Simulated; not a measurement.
## How far is PAW off for La?

```
La
1.0
     3.79631    0.00000    0.00000
    -1.89816    3.28770    0.00000
     0.00000    0.00000   12.04126
La
4
Direct
  0.00000 0.00000 0.00000
  0.00000 0.00000 0.50000
  0.33333 0.66667 0.25000
  0.66667 0.33333 0.75000
```

Atom numbers follow the list: La1, La2, La3, La4.

The conventional cell has a = 3.796 Å, b = 3.796 Å, c = 12.041 Å, α = 90.00°, β = 90.00°, γ = 120.00°. La (atom 1) has 12 La at 3.72 to 3.80 Å as nearest neighbours. La (atom 3) is surrounded by 12 La at 3.72 to 3.80 Å.

Structure from Materials Project entry mp-26 (possibly hypothetical), not relaxed further.

No spin–orbit coupling, which matters for the heavy atoms here.

All numbers are computed: DFT, r2SCAN, PAW with the program's default frozen-core files, scalar-relativistic; DFT, r2SCAN, all-electron PAW with datasets made for the crystal, scalar-relativistic; DFT, r2SCAN, all-electron LAPW, scalar-relativistic.

For PAW: a Γ-centred 11×11×3 k mesh, Fermi–Dirac smearing of 0.03 eV, cutoff 500 eV, no spin polarisation; the PAW files were made with PBE, and the program remakes their frozen cores for this functional. The crystal-made all-electron datasets (AE datasets) take a cutoff of 260 eV at this cell. LAPW targets a basis error of 0.5 meV/atom. The runs share mesh, smearing and spin set-up. Plane-wave (PAW) pressures include the program's estimate of the Pulay term.

Stress and pressure are positive in compression.

No spin–orbit coupling: at heavy atoms the gradients can be off by tens of per cent for that reason.

In a metal, gradients converge slowly with the k mesh: the values move by tens of per cent from one mesh to another, at times in sign, so only the comparison on one mesh counts.

Levels count from the Fermi level.

| quantity | PAW | AE datasets | LAPW |
| --- | --- | --- | --- |
| pressure (GPa) | -0.16 | -0.13 | -0.13 |
| stress xx (GPa) | -0.21 | -0.18 | -0.18 |
| stress zz (GPa) | -0.07 | -0.04 | -0.04 |
| highest filled level at H (eV) | -0.081 | -0.082 | -0.082 |
| lowest empty level at H (eV) | 0.924 | 0.929 | 0.929 |
| highest filled level at L (eV) | -1.093 | -1.095 | -1.095 |
| lowest empty level at L (eV) | 0.794 | 0.796 | 0.796 |
| highest filled level at M (eV) | -0.192 | -0.192 | -0.192 |
| lowest empty level at M (eV) | 0.536 | 0.540 | 0.539 |
| field gradient Vzz at La1 (10²¹ V/m²) | ? | ? | – |
| field gradient Vzz at La3 (10²¹ V/m²) | 3.93 | 3.98 | – |

Q: Give the missing entry: row "field gradient Vzz at La1 (10²¹ V/m²)", column "AE datasets".

A: 3.11.

Q: Give the missing entry: row "field gradient Vzz at La1 (10²¹ V/m²)", column "PAW".

A: 3.05.

Time and hardware: 3 timed runs behind this (inputs of 4 atoms) took 52 s to 2.6 min of wall time each, on one thread (processor not recorded). The program was a development build.
